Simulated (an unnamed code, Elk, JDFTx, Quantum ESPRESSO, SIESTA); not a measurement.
GaP: programs and potentials compared

```xyz
2
Lattice="0.0000 2.7252 2.7252 2.7252 0.0000 2.7252 2.7252 2.7252 0.0000" Properties=species:S:1:pos:R:3 pbc="T T T"
Ga    0.0000    0.0000    0.0000
P     4.0879    4.0879    4.0879
```

Alike in all runs: task equation of state; functional LDA; k mesh 8 × 8 × 8; occupations fermi-dirac, width 0.05 eV; no spin polarisation; no spin-orbit coupling. LDA stands for any of its common fits.

| program and potentials | plane-wave cutoff (eV) | notes | equilibrium volume (Å³/atom) | bulk modulus (GPa) |
| --- | --- | --- | --- | --- |
| SIESTA, files PseudoDojo sr-lda-0.4.1-standard, DZP (energy shift 0.003 Ry; two zetas on semicore shells) | - | atomic basis | 19.71 | 88.7 |
| Quantum ESPRESSO, PseudoDojo 0.4.1 SR LDA standard | 1088 | - | 19.55 | 90.1 |
| JDFTx, PseudoDojo-SR-LDA-0.4.1-standard | 1088 | - | 19.55 | 90.1 |
| unnamed code, all-electron LAPW, scalar-relativistic | - | - | ? | ? |
| Elk, all-electron APW+lo, large basis | - | - | 19.60 | 90.0 |

Question: Estimate from the other rows what the run with the unnamed code, all-electron LAPW, scalar-relativistic gave.

Answer: Equilibrium volume 19.59 Å³/atom; bulk modulus 90.2 GPa. The other rows, which needn't bracket it: equilibrium volume 19.55 to 19.71; bulk modulus 88.7 to 90.1.

Cost (inputs of 2 atoms): LDA equation of state in the unnamed code, 77 s on one thread. Time covers all that its run computed. The hosts were shared with other jobs. The unnamed code was a development build. Quantum ESPRESSO was version 7.5.
